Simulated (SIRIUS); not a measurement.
# SnSb (Fm-3m) in SIRIUS: convergence with k mesh

Aim: find how far k mesh must go before the results for SnSb settle, at PBEsol. This setting moves, with any that are tied to it; all else stays.

All numbers are computed with SIRIUS 7.10.0; they aren't measurements. Logs are shortened: lines on timing, memory, paths and dates and some standing lists are left out, and cuts for length are marked. The log counts tension as positive stress, the text compression.

## Step 1: The structure

It takes space group Fm-3m (No. 225, cubic). The conventional cell has a = 6.130 Å, b = 6.130 Å, c = 6.130 Å, α = 90.00°, β = 90.00°, γ = 90.00°. Sb (site symmetry m-3m) is surrounded by 6 Sn at 3.06 Å. Sn (site symmetry m-3m) is surrounded by 6 Sb at 3.06 Å.

Measurements of this composition are mostly on another form, of space group No. 166.

## Step 2: With k mesh 2 × 2 × 2

Contents of sirius.json:

```json
{
  "control": {
    "processing_unit": "cpu",
    "verbosity": 2,
    "num_bands_to_print": 23,
    "print_forces": true,
    "print_stress": true
  },
  "parameters": {
    "electronic_structure_method": "pseudopotential",
    "xc_functionals": ["XC_GGA_X_PBE_SOL", "XC_GGA_C_PBE_SOL"],
    "gk_cutoff": 6.4,
    "pw_cutoff": 20.0,
    "ngridk": [2, 2, 2],
    "shiftk": [0, 0, 0],
    "smearing": "gaussian",
    "smearing_width": 0.0018374661,
    "num_bands": 23,
    "num_mag_dims": 0,
    "num_dft_iter": 100,
    "energy_tol": 1e-08,
    "density_tol": 1e-06
  },
  "iterative_solver": {
    "type": "davidson",
    "min_tolerance": 1e-10
  },
  "mixer": {
    "type": "anderson",
    "beta": 0.7,
    "max_history": 8
  },
  "settings": {
    "tol_ne": 1e-10
  },
  "unit_cell": {
    "lattice_vectors": [
      [0.0, 5.792010571978, 5.792010571978],
      [5.792010571978, 0.0, 5.792010571978],
      [5.792010571978, 5.792010571978, 0.0]
    ],
    "atom_coordinate_units": "lattice",
    "atom_types": ["Sb", "Sn"],
    "atom_files": {
      "Sn": "Sn.json",
      "Sb": "Sb.json"
    },
    "atoms": {
      "Sb": [
        [0.5, 0.5, 0.5]
      ],
      "Sn": [
        [0.0, 0.0, 0.0]
      ]
    }
  }
}
```

Potentials or basis: GBRV 1.5 PBEsol (ultrasoft).

Started as:

```console
upf_to_json sn_pbesol_v1.4.uspp.F.UPF
upf_to_json sb_pbesol_v1.4.uspp.F.UPF
OMP_NUM_THREADS=1 sirius.scf --input=sirius.json --output=out.json --task=0
```

Run time: 18 s. Hardware: 1 thread of Arm Neoverse V1, shared host; peak memory 0.4 GiB.

What came out:

```yaml
Free_energy: -4671.3507 eV
Pressure: 6.4 GPa
Band_gap_on_the_k_mesh: none (metal or under the smearing width)
```

## Step 3: With k mesh 3 × 3 × 3

sirius.json: that of step 2 with these lines changed.

```diff
@@ -13,3 +13,3 @@
     "pw_cutoff": 20.0,
-    "ngridk": [2, 2, 2],
+    "ngridk": [3, 3, 3],
     "shiftk": [0, 0, 0],
@@ -37,6 +37,7 @@
     "lattice_vectors": [
-      [0.0, 5.792010571978, 5.792010571978],
-      [5.792010571978, 0.0, 5.792010571978],
-      [5.792010571978, 5.792010571978, 0.0]
+      [0.0, 0.707106781187, 0.707106781187],
+      [0.707106781187, 0.0, 0.707106781187],
+      [0.707106781187, 0.707106781187, 0.0]
     ],
+    "lattice_vectors_scale": 8.1911399043,
     "atom_coordinate_units": "lattice",
```

Potentials or basis: GBRV 1.5 PBEsol (ultrasoft).

Started as:

```console
upf_to_json sn_pbesol_v1.4.uspp.F.UPF
upf_to_json sb_pbesol_v1.4.uspp.F.UPF
OMP_NUM_THREADS=1 sirius.scf --input=sirius.json --output=out.json --task=0
```

Run time: 19 s. Hardware: 1 thread of Arm Neoverse V1, shared host; peak memory 0.4 GiB.

What came out:

```
Free energy            : -4673.5260 eV
Pressure               : -0.4 GPa
Band gap on the k mesh : none (metal or under the smearing width)
```

## Step 4: With k mesh 4 × 4 × 4

sirius.json: that of step 3 with these lines changed.

```diff
@@ -13,3 +13,3 @@
     "pw_cutoff": 20.0,
-    "ngridk": [3, 3, 3],
+    "ngridk": [4, 4, 4],
     "shiftk": [0, 0, 0],
@@ -37,7 +37,6 @@
     "lattice_vectors": [
-      [0.0, 0.707106781187, 0.707106781187],
-      [0.707106781187, 0.0, 0.707106781187],
-      [0.707106781187, 0.707106781187, 0.0]
+      [0.0, 5.792010571978, 5.792010571978],
+      [5.792010571978, 0.0, 5.792010571978],
+      [5.792010571978, 5.792010571978, 0.0]
     ],
-    "lattice_vectors_scale": 8.1911399043,
     "atom_coordinate_units": "lattice",
```

Started as:

```console
upf_to_json sn_pbesol_v1.4.uspp.F.UPF
upf_to_json sb_pbesol_v1.4.uspp.F.UPF
OMP_NUM_THREADS=1 sirius.scf --input=sirius.json --output=out.json --task=0
```

Wall time 25 s (1 thread of Arm Neoverse V1, shared host); peak memory 0.42 GiB.

Results:

| Item | Value |
| --- | --- |
| Free energy | -4673.6774 eV |
| Pressure | -1.9 GPa |
| Band gap on the k mesh | none (metal or under the smearing width) |

## Step 5: With k mesh 6 × 6 × 6

sirius.json: that of step 4 with these lines changed.

```diff
@@ -13,3 +13,3 @@
     "pw_cutoff": 20.0,
-    "ngridk": [4, 4, 4],
+    "ngridk": [6, 6, 6],
     "shiftk": [0, 0, 0],
```

Started as:

```console
upf_to_json sn_pbesol_v1.4.uspp.F.UPF
upf_to_json sb_pbesol_v1.4.uspp.F.UPF
OMP_NUM_THREADS=1 sirius.scf --input=sirius.json --output=out.json --task=0
```

Run time: 36 s. Hardware: 1 thread of Arm Neoverse V1, shared host; peak memory 0.44 GiB.

Results (log left out):

| Property | Result |
| --- | --- |
| Free energy | -4673.6866 eV |
| Pressure | -1.5 GPa |
| Band gap on the k mesh | none (metal or under the smearing width) |

## Step 6: With k mesh 7 × 7 × 7

sirius.json: that of step 5 with these lines changed.

```diff
@@ -13,3 +13,3 @@
     "pw_cutoff": 20.0,
-    "ngridk": [6, 6, 6],
+    "ngridk": [7, 7, 7],
     "shiftk": [0, 0, 0],
```

Potentials or basis: GBRV 1.5 PBEsol (ultrasoft).

Started as:

```console
upf_to_json sn_pbesol_v1.4.uspp.F.UPF
upf_to_json sb_pbesol_v1.4.uspp.F.UPF
OMP_NUM_THREADS=1 sirius.scf --input=sirius.json --output=out.json --task=0
```

Wall time 39 s (1 thread of Arm Neoverse V1, shared host); peak memory 0.46 GiB.

Results (log left out):

| Quantity | Value |
| --- | --- |
| Free energy | -4673.6551 eV |
| Pressure | -1.3 GPa |
| Band gap on the k mesh | none (metal or under the smearing width) |

## Step 7: With k mesh 8 × 8 × 8

sirius.json: that of step 6 with these lines changed.

```diff
@@ -13,3 +13,3 @@
     "pw_cutoff": 20.0,
-    "ngridk": [7, 7, 7],
+    "ngridk": [8, 8, 8],
     "shiftk": [0, 0, 0],
```

Started as:

```console
upf_to_json sn_pbesol_v1.4.uspp.F.UPF
upf_to_json sb_pbesol_v1.4.uspp.F.UPF
OMP_NUM_THREADS=1 sirius.scf --input=sirius.json --output=out.json --task=0
```

It took 54 s on 1 thread of Arm Neoverse V1, shared host; peak memory 0.49 GiB.

It converged, with:

```yaml
Free_energy: -4673.6819 eV
Pressure: -1.4 GPa
Band_gap_on_the_k_mesh: none (metal or under the smearing width)
```

## Step 8: With k mesh 10 × 10 × 10

sirius.json: that of step 7 with these lines changed.

```diff
@@ -13,3 +13,3 @@
     "pw_cutoff": 20.0,
-    "ngridk": [8, 8, 8],
+    "ngridk": [10, 10, 10],
     "shiftk": [0, 0, 0],
```

Started as:

```console
upf_to_json sn_pbesol_v1.4.uspp.F.UPF
upf_to_json sb_pbesol_v1.4.uspp.F.UPF
OMP_NUM_THREADS=1 sirius.scf --input=sirius.json --output=out.json --task=0
```

Run time: 79 s. Hardware: 1 thread of Arm Neoverse V1, shared host; peak memory 0.55 GiB.

Results (log left out):

```yaml
Free_energy: -4673.6738 eV
Pressure: -1.2 GPa
Band_gap_on_the_k_mesh: none (metal or under the smearing width)
```

## Step 9: With k mesh 12 × 12 × 12

sirius.json: that of step 8 with these lines changed.

```diff
@@ -13,3 +13,3 @@
     "pw_cutoff": 20.0,
-    "ngridk": [10, 10, 10],
+    "ngridk": [12, 12, 12],
     "shiftk": [0, 0, 0],
```

Potentials or basis: GBRV 1.5 PBEsol (ultrasoft).

Started as:

```console
upf_to_json sn_pbesol_v1.4.uspp.F.UPF
upf_to_json sb_pbesol_v1.4.uspp.F.UPF
OMP_NUM_THREADS=1 sirius.scf --input=sirius.json --output=out.json --task=0
```

The log of the run:

```text
[info] SIRIUS version : 7.10.0
[info] number of MPI ranks           : 1
[info] MPI grid                      : 1 1
[info] maximum number of OMP threads : 1
[fft] FFT context for density and potential
[fft] =====================================
[fft]   comm size                             : 1
[fft]   plane wave cutoff                     : 20
[fft]   grid size                             : 60 60 60   total : 216000
[fft]   grid limits                           : -29 30   -29 30   -29 30
[fft]   number of G-vectors within the cutoff : 26173
[fft]   local number of G-vectors             : 26173
[fft]   number of G-shells                    : 1364
[fft] FFT context for coarse grid
[fft] =====================================
[fft]   comm size                             : 1
[fft]   plane wave cutoff                     : 12.8
[fft]   grid size                             : 36 36 36   total : 46656
[fft]   grid limits                           : -17 18   -17 18   -17 18
[fft]   number of G-vectors within the cutoff : 6902
[fft]   local number of G-vectors             : 6902
[fft]   number of G-shells                    : 404
[unit cell] lattice vectors
[unit cell]   a1 :       0.0000000000      5.7920105720      5.7920105720
[unit cell]   a2 :       5.7920105720      0.0000000000      5.7920105720
[unit cell]   a3 :       5.7920105720      5.7920105720      0.0000000000
[unit cell] reciprocal lattice vectors
[unit cell]   b1 :      -0.5424010565      0.5424010565      0.5424010565
[unit cell]   b2 :       0.5424010565     -0.5424010565      0.5424010565
[unit cell]   b3 :       0.5424010565      0.5424010565     -0.5424010565
[unit cell] unit cell volume :       388.61363415 [a.u.^3]
[unit cell] 1/sqrt(omega)    :         0.05072721
[unit cell] MT volume        :         0.00000000 ( 0.00%)
[unit cell] IT volume        :       388.61363415 (100.00%)
[unit cell] number of atom types : 2
[unit cell] type id : 0 symbol : Sb mt_radius : 204.011092 num_atoms : 1
[unit cell] type id : 1 symbol : Sn mt_radius : 208.091314 num_atoms : 1
[unit cell] total number of atoms : 2
[unit cell] number of symmetry classes : 2
[unit cell] number of PAW atoms : 0
[unit cell] atom id  type id  class id             position                      vector_field
[unit cell] ------------------------------------------------------------------------------------------
[unit cell]      0        0        0      0.50000   0.50000   0.50000      0.00000   0.00000   0.00000
[unit cell]      1        1        1      0.00000   0.00000   0.00000      0.00000   0.00000   0.00000
[unit cell] atom id         position (Cartesian, a.u.)
[unit cell] ---------------------------------------------
[unit cell]      0       5.792011    5.792011    5.792011
[unit cell]      1       0.000000    0.000000    0.000000
[unit cell] class id : 0 atom id : 0
[unit cell] class id : 1 atom id : 1
[unit cell] minimum bond length:     5.792011
[unit cell] total number of pseudo wave-functions: 18
[sym] space group number   : 225
[sym] international symbol : Fm-3m
[sym] Hall symbol          : -F 4 2 3
[sym] space group transformation matrix :
[sym]   0.0000  0.5000  0.5000
[sym]   0.5000  0.0000  0.5000
[sym]   0.5000  0.5000  0.0000
[... 389 lines left out ...]
[diagonalize] ik:   69   -0.687424   -0.687313   -0.686890   -0.686885   -0.686764   -0.418171   -0.417678   -0.416948   -0.416937   -0.416595    0.038970    0.104416    0.214804    0.234915    0.399096    0.429327    0.578911    0.589818    0.618059    0.647103    0.762832    0.791629    0.860091
[diagonalize] ik:   70   -0.687444   -0.687315   -0.686965   -0.686819   -0.686749   -0.418320   -0.417505   -0.417135   -0.416757   -0.416551    0.040196    0.121594    0.193422    0.232468    0.345789    0.497176    0.518232    0.635724    0.641636    0.683218    0.806195    0.813872    0.846936
[diagonalize] ik:   71   -0.687435   -0.687310   -0.686891   -0.686891   -0.686748   -0.418205   -0.417638   -0.416950   -0.416950   -0.416549    0.044331    0.110385    0.210982    0.210982    0.403956    0.431703    0.576027    0.576027    0.656053    0.656053    0.818967    0.831080    0.831080
[find] Charges and magnetic moments
[find] --------------------------------------------------------------------------------
[find] total charge          : 29.000000
[find] Energy
[find] --------------------------------------------------------------------------------
[find] valence_eval_sum               :      -9.32897199
[find] <rho|V^{XC}>                   :     -27.65548599
[find] <rho|E^{XC}>                   :     -43.06876306
[find] <mag|B^{XC}>                   :       0.00000000
[find] <rho|V^{H}>                    :      87.88627402
[find] one-electron contribution      :     -69.55976002 (Ha),    -139.11952004 (Ry)
[find] hartree contribution           :      43.94313701
[find] xc contribution                :     -43.06876306
[find] ewald contribution             :    -103.06933642
[find] PAW contribution               :       0.00000000
[find] smearing (-TS)                 :      -0.00006360
[find] SCF correction                 :       0.00001712
[find] Total energy                   :    -171.75470537 (Ha),    -343.50941075 (Ry)
[find] Free energy (E-TS)             :    -171.75476898 (Ha),    -343.50953795 (Ry)
[find] band gap (eV)                  :       0.00000000
[find] Efermi                         :       0.36811430
[find] iteration : 21, RMS : 4.943043294299e-07, energy difference : -1.263771309823e-09
[find] Hartree energy of density residual : 5.364711966515e-11
[find] bands are converged : false
[find] iterative solver converged : true
[find] converged after 22 SCF iterations!
[find] Charges and magnetic moments
[find] --------------------------------------------------------------------------------
[find] total charge          : 29.000000
[find] Energy
[find] --------------------------------------------------------------------------------
[find] valence_eval_sum               :      -9.32897199
[find] <rho|V^{XC}>                   :     -27.65548599
[find] <rho|E^{XC}>                   :     -43.06876306
[find] <mag|B^{XC}>                   :       0.00000000
[find] <rho|V^{H}>                    :      87.88627402
[find] one-electron contribution      :     -69.55976002 (Ha),    -139.11952004 (Ry)
[find] hartree contribution           :      43.94313701
[find] xc contribution                :     -43.06876306
[find] ewald contribution             :    -103.06933642
[find] PAW contribution               :       0.00000000
[find] smearing (-TS)                 :      -0.00006360
[find] SCF correction                 :       0.00001712
[find] Total energy                   :    -171.75470537 (Ha),    -343.50941075 (Ry)
[find] Free energy (E-TS)             :    -171.75476898 (Ha),    -343.50953795 (Ry)
[find] band gap (eV)                  :       0.00000000
[find] Efermi                         :       0.36811430
[ground_state] === stress tensor components [kbar] ===
[ground_state] === stress_kin ===
[ground_state] -12838.787002   -0.000000   -0.000000
[ground_state]    -0.000000-12838.787002    0.000000
[ground_state]    -0.000000    0.000000-12838.787002
[ground_state] === stress_har ===
[ground_state] -11089.433852   -0.000000    0.000000
[ground_state]    -0.000000-11089.433852    0.000000
[ground_state]     0.000000    0.000000-11089.433852
[ground_state] === stress_ewald ===
[ground_state] 26010.445912    0.000000    0.000000
[ground_state]     0.00000026010.445912   -0.000000
[ground_state]     0.000000   -0.00000026010.445912
[ground_state] === stress_vloc ===
[ground_state] -3422.358294   -0.000000    0.000000
[ground_state]    -0.000000-3422.358294    0.000000
[ground_state]     0.000000    0.000000-3422.358294
[ground_state] === stress_xc ===
[ground_state] -11525.566112   -0.000000    0.000000
[ground_state]    -0.000000-11525.566112    0.000000
[ground_state]     0.000000    0.000000-11525.566112
[ground_state] === stress_core ===
[ground_state] 17678.172991    0.000000    0.000000
[ground_state]     0.00000017678.172991   -0.000000
[ground_state]     0.000000   -0.00000017678.172991
[ground_state] === stress_nonloc ===
[ground_state]  2615.260767    0.000000    0.000000
[ground_state]     0.000000 2615.260767   -0.000000
[ground_state]     0.000000   -0.000000 2615.260767
[ground_state] === stress_us ===
[ground_state] -7413.628478   -0.000000    0.000000
[ground_state]    -0.000000-7413.628478    0.000000
[ground_state]     0.000000    0.000000-7413.628478
[ground_state] === stress_us_nl ===
[ground_state] -4798.367711   -0.000000    0.000000
[ground_state]    -0.000000-4798.367711    0.000000
[ground_state]     0.000000    0.000000-4798.367711
[ground_state] === stress_total ===
[ground_state]    14.105932    0.000000   -0.000000
[ground_state]     0.000000   14.105932   -0.000000
[ground_state]    -0.000000   -0.000000   14.105932
[ground_state] ==== total Forces in Ha/bohr =====
[ground_state] atom:    0, force:       0.0000000      0.0000000      0.0000000
[ground_state] atom:    1, force:       0.0000000      0.0000000      0.0000000
[ground_state] ==== ultrasoft contribution from Qij =====
[ground_state] atom:    0, force:       0.0000000      0.0000000      0.0000000
[ground_state] atom:    1, force:       0.0000000      0.0000000      0.0000000
[ground_state] ==== non-local contribution from Beta-projector =====
[ground_state] atom:    0, force:       0.0000000      0.0000000      0.0000000
[ground_state] atom:    1, force:       0.0000000      0.0000000      0.0000000
[ground_state] ==== contribution from local potential =====
[ground_state] atom:    0, force:       0.0000000      0.0000000      0.0000000
[ground_state] atom:    1, force:       0.0000000      0.0000000      0.0000000
[ground_state] ==== contribution from core density =====
[ground_state] atom:    0, force:       0.0000000      0.0000000      0.0000000
[ground_state] atom:    1, force:       0.0000000      0.0000000      0.0000000
[ground_state] ==== Ewald forces from ions =====
[ground_state] atom:    0, force:       0.0000000      0.0000000      0.0000000
[ground_state] atom:    1, force:       0.0000000      0.0000000      0.0000000
[~DFT_ground_state] local op. applied: 77548
[~DFT_ground_state] evp. work count: 13730.1
[~DFT_ground_state] number of iterative solver steps: 4379
```

Run time: 2.1 min. Hardware: 1 thread of Arm Neoverse V1, shared host; peak memory 0.63 GiB.

Results:

```
Free energy            : -4673.6854 eV
Pressure               : -1.4 GPa
Band gap on the k mesh : none (metal or under the smearing width)
```

## Step 10: The series at a glance

```tsv
k mesh	energy less the tightest run, at zero smearing (meV/atom)	pressure (GPa)	SCF cycles	CPU time (s)	peak memory (GiB)
2 × 2 × 2	1166.90	6.36	23	18	0.4
3 × 3 × 3	83.11	-0.37	21	19	0.4
4 × 4 × 4	4.22	-1.92	22	25	0.42
6 × 6 × 6	-0.14	-1.47	22	36	0.44
7 × 7 × 7	15.93	-1.34	20	39	0.46
8 × 8 × 8	1.31	-1.42	21	54	0.49
10 × 10 × 10	5.92	-1.25	21	79	0.55
12 × 12 × 12	0.00	-1.41	22	120	0.63
```

Not settled before the last step: the energy (to 1 meV/atom), the pressure (to 0.1 GPa). Meshes of other sizes hit other points, so gaps and Fermi surfaces needn't settle smoothly. The tightest run that finished is the yardstick and may itself not be fully converged.
